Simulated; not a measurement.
# SrPd₃O₄: field gradients at two levels of theory

Cell: a computed structure from the Materials Project (it need not be an observed phase).

Space group Pm-3n (No. 223); a = 5.8497 Å.

| site | Wyckoff | site symmetry | x | y | z |
| --- | --- | --- | --- | --- | --- |
| Sr | 2a | m-3. | 0.5000 | 0.5000 | 0.5000 |
| Pd | 6c | -4m.2 | 0.7500 | 0.0000 | 0.5000 |
| O | 8e | .32 | 0.7500 | 0.2500 | 0.2500 |

One atom of each set is listed.

First run. Computed with an electronic-structure code: DFT, PBE, plane waves and PAW, scalar-relativistic, 420 eV cutoff, Γ-centred 4×4×4 k-points, Fermi–Dirac smearing 0.02 eV.

```json
{"site": "Pd", "V_zz (10²¹ V/m²)": "-8.71", "η": "0.00"}
{"site": "O", "V_zz (10²¹ V/m²)": "-14.15", "η": "0.00"}
```

Second run. The same atoms and settings, except that spin–orbit coupling is included (fully relativistic PAW files), the mesh is 6×6×6 and the Fermi–Dirac smearing is 0.05 eV.

(1) What does the second run give?

Answers

(1) 

| site | V_zz | η | change of V_zz |
| --- | --- | --- | --- |
| Pd | -8.31 | 0.00 | +0.40 |
| O | -14.11 | 0.00 | +0.04 |

The largest change of V_zz is on Pd, from -8.71 to -8.31. In per cent, |V_zz| changes by -5 on Pd, 0 on O (all sites that start above 2). Sites without a gradient aren't listed.

With these PAW files V_zz is typically within 2 to 3 % of all-electron values, but misses above 10 % occur on Pd. Semilocal functionals make gaps too small and can close them, so the real compound need not be a metal.

Timing: of two timed runs behind this (inputs of 16 atoms), the shorter took 13 s of wall time and the longer 3.1 min, on one thread of Intel Xeon 6975P-C (Granite Rapids). Launch command: `dft run input.yaml --threads 1 --pin off --max-ram 2560MiB --backend cpu --events-out ev --progress --plain --runs-dir out`. The hosts were shared, and the program was a development build.
